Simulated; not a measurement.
An 8-atom cell of Li₃As (P6_3/mmc) from a materials database was relaxed with 4 functionals in a plane-wave code, cell and atoms free, the symmetry of the start kept (meshes: PBE 6×6×4, r2SCAN 6×6×4, PBEsol 6×6×4, LDA 6×6×4). No spin polarisation and no zero-point or thermal motion.

The LDA result:
```
CELL_PARAMETERS angstrom
4.25790 0.00000 0.00000
-2.12895 3.68745 0.00000
0.00000 0.00000 7.59822
ATOMIC_POSITIONS crystal
Li 0.00000 0.00000 0.25000
Li 0.00000 0.00000 0.75000
Li 0.33333 0.66667 0.58522
Li 0.66667 0.33333 0.08522
Li 0.66667 0.33333 0.41478
Li 0.33333 0.66667 0.91478
As 0.33333 0.66667 0.25000
As 0.66667 0.33333 0.75000
```

Space group P6_3/mmc (No. 194), hexagonal; conventional cell a = 4.258 Å, c = 7.598 Å, 14.91 Å³ an atom. Li has 3 As at 2.46 Å; Li has 1 Li at 2.50 Å and 4 As at 2.55–2.76 Å; As has 11 Li at 2.46–2.76 Å.

(1) Order the functionals by the relaxed volume, smallest first.
A. PBEsol
B. r2SCAN
C. LDA
D. PBE

(2) What lattice does PBE give?

(3) What lattice does r2SCAN give?

(4) Held at the r2SCAN cell, what mean stress do LDA and PBE find, and does its sign point to their own minimum?

## Answers

(1) C (14.91 Å³/atom), A (15.68 Å³/atom), B (15.94 Å³/atom), D (16.07 Å³/atom).

(2) a = 4.366 Å, c = 7.790 Å; the volume differs by +7.8 % from LDA's. Li has 3 As at 2.52 Å; Li has 1 Li at 2.58 Å and 4 As at 2.61–2.83 Å; As has 11 Li at 2.52–2.83 Å.

(3) a = 4.352 Å, c = 7.773 Å; the volume differs by +6.9 % from LDA's. Li has 3 As at 2.51 Å; Li has 1 Li at 2.57 Å and 4 As at 2.60–2.82 Å; As has 11 Li at 2.51–2.82 Å.

(4) Yes. LDA -2.33 GPa, and its relaxed volume is -6.4 % from r2SCAN's; PBE +0.29 GPa, and its relaxed volume is +0.8 % from r2SCAN's. Compression counts positive, so a positive stress asks for a larger cell.

Wall times with 8 atoms in the input: LDA single point, 11 s; PBE relaxation, 12 s; PBEsol relaxation, 12 s; LDA relaxation, 13 s; PBE band structure, 14 s; r2SCAN relaxation, 21 s. They ran on 2 threads of AMD EPYC 7R13 (Zen 3). Launch command: `dft run input.yaml --threads 2 --pin off --max-ram 29491MiB --backend cpu --events-out ev --progress --plain --runs-dir out`. This isn't a like-for-like benchmark. The hosts were shared with other jobs. The program was a development build.
